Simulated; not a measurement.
GaN: the effect of functional

The system is GaN.

```xyz
4
Lattice="3.1800 0.0000 0.0000 -1.5900 2.7540 0.0000 0.0000 0.0000 5.1660" Properties=species:S:1:pos:R:3 pbc="T T T"
Ga    1.5900    0.9180    2.5830
Ga    0.0000    1.8360    0.0000
N     1.5900    0.9180    4.5203
N     0.0000    1.8360    1.9373
```

Alike in all runs:

```yaml
Program: an electronic-structure code
Task: band structure
Potentials_or_basis: all-electron LAPW, scalar-relativistic
Basis_error_allowed: 0.002 eV/atom
k_mesh: 10 × 10 × 5
Occupations: fermi-dirac, width 0.05 eV
Spin: no spin polarisation
```

```csv
functional,cutoff,gap on the mesh (eV),pressure (GPa),largest force (eV/Å)
LDA,396 eV (chosen from the basis error),1.98,-4.3,0.13
PBEsol,395 eV (chosen from the basis error),1.92,1.0,0.13
r2SCAN,395 eV (chosen from the basis error),?,?,?
```

Question: What does the run with functional r2SCAN give?

Answer: gap on the mesh 2.40 eV; pressure 1.2 GPa; largest force 0.14 eV/Å.

Runs at the PBE level aren't shown here.

Wall-clock times with 4 atoms in the input: LDA band structure, 35 s; PBEsol band structure, 38 s; r2SCAN band structure, 39 s. They ran on 2 threads of Arm Neoverse V1. The times give a sense of scale, and aren't a controlled comparison. The hosts were shared, and the program was a development build.
